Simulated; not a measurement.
**MgBr2: a single-point run**

The task is a single-point run on MgBr2. The structure is shown as the input types it.

The COD entry's cell or inner coordinates are ideal or old and differ from later refinements, so a difference from it is no clean test against experiment.

Computed with an electronic-structure code (density functional or hybrid calculation with the settings of its input, plane waves (as first typed), unless a step's input says otherwise).

3 further runs of the same task are left out: 3 that didn't finish.

**Experimental background.**

All values here come from reference works and suit coarse checks rather than fine tests. The solid has a standard molar entropy of 117.2 J/(mol K) [5]. It melts at 984 K with an enthalpy of fusion of 39.3 kJ/mol [4].

The standard enthalpy of formation from the elements is given as −518.6 ± 4.2 kJ/mol [6]; other compilations give about −524 kJ/mol. An older value for the CdI₂-type solid is −123.7 kcal/mol [7], within about 1 kJ/mol of the first. The standard state of bromine is the liquid, so a calculation that starts from free Br₂ molecules gives a more negative result, by roughly 30 kJ/mol.

The lattice energy, taken to gaseous ions and not to neutral atoms, is 2451 kJ/mol from a Born–Fajans–Haber cycle [1].

Two other thermochemical cycles give 571 kcal/mol [2] and, at 0 K, 572 kcal/mol [3], about 60 kJ/mol lower. The first of these is an old value, and newer data give a somewhat higher one; the second, being nearly equal, is open to the same doubt.

The density of 3.72 g/cm³ [8] is also doubtful as a measure of cell volume, since the accepted lattice parameters imply about 3.9 g/cm³.

Sources

[1] a printed reference work, on lattice energies and chemical hardness of ionic crystals
[2] a printed reference work, on lattice energies of ionic metal halides
[3] a printed reference work, on lattice energies and ionic character of metal halides
[4] a printed reference work, on enthalpies of fusion of inorganic substances
[5] a printed reference work, on thermodynamic and physical properties of inorganic compounds
[6] a printed reference work, on thermodynamic data and electrode potentials of magnesium compounds
[7] a printed reference work, on structure and formation heats of inorganic solids
[8] a printed reference work, on physical properties of inorganic compounds

This is context; the session makes no direct comparison.

**1. Starting point**

Symmetry: P-3m1, No. 164, trigonal system. The conventional cell has a = 3.827 Å, b = 3.827 Å, c = 6.270 Å, α = 90.00°, β = 90.00°, γ = 120.00°. Mg (site symmetry -3m) has 6 Br at 2.67 Å as nearest neighbours. Br (site symmetry 3m) is surrounded by 3 Mg at 2.67 Å.

As a file:

```cif
data_structure
_symmetry_space_group_name_H-M 'P 1'
_symmetry_Int_Tables_number 1
_cell_length_a 3.8272
_cell_length_b 3.8272
_cell_length_c 6.2705
_cell_angle_alpha 90.000
_cell_angle_beta 90.000
_cell_angle_gamma 120.000
_cell_volume 79.54
loop_
_atom_site_label
_atom_site_type_symbol
_atom_site_fract_x
_atom_site_fract_y
_atom_site_fract_z
_atom_site_occupancy
Mg1 Mg 0.00000 0.00000 0.00000 1
Br1 Br 0.33333 0.66667 0.23920 1
Br2 Br 0.66667 0.33333 0.76080 1
```

**2. Running it**

Contents of input.yaml:

```yaml
crystal:
  lattice:
    - [3.8272282028, 0.0, 0.0]
    - [-1.9136141014, 3.3144768497, 0.0]
    - [0.0, 0.0, 6.2704687886]
  atoms:
    - { symbol: Mg, position: [0.0, 0.0, 0.0] }
    - { symbol: Br, position: [0.3333333333, 0.6666666667, 0.2391986164] }
    - { symbol: Br, position: [0.6666666667, 0.3333333333, 0.7608013836] }
kpoints:
  mp_grid: { grid: [6, 6, 4] }
hamiltonian:
  xc: pbesol
scf:
  occupations: { method: gaussian, width: 1.5 }
  n_extra_bands: 4
output:
  forces: true
  stress: true
  eigenvalues: true
```

Command:

```
$ dft run input.yaml --threads 4 --pin off --max-ram 3686MiB --backend cpu --events-out ev --progress --plain --runs-dir out
```

What happens when this is run?

This run ends as converged. That alone doesn't make the input a sound one.

Look at the input: scf.occupations.method is gaussian; scf.occupations.width is 1.5. Occupations are smeared over electronvolts, wider than many features of the bands.

To check: delete scf.occupations.width (the default then holds) and set scf.occupations.method to fixed.

Time and hardware: two timed runs behind this (inputs of 3 atoms) took 1.1 s of wall time each, on 4 threads (processor not recorded). Among them: PBEsol single point, 1.1 s. The program was a development build.
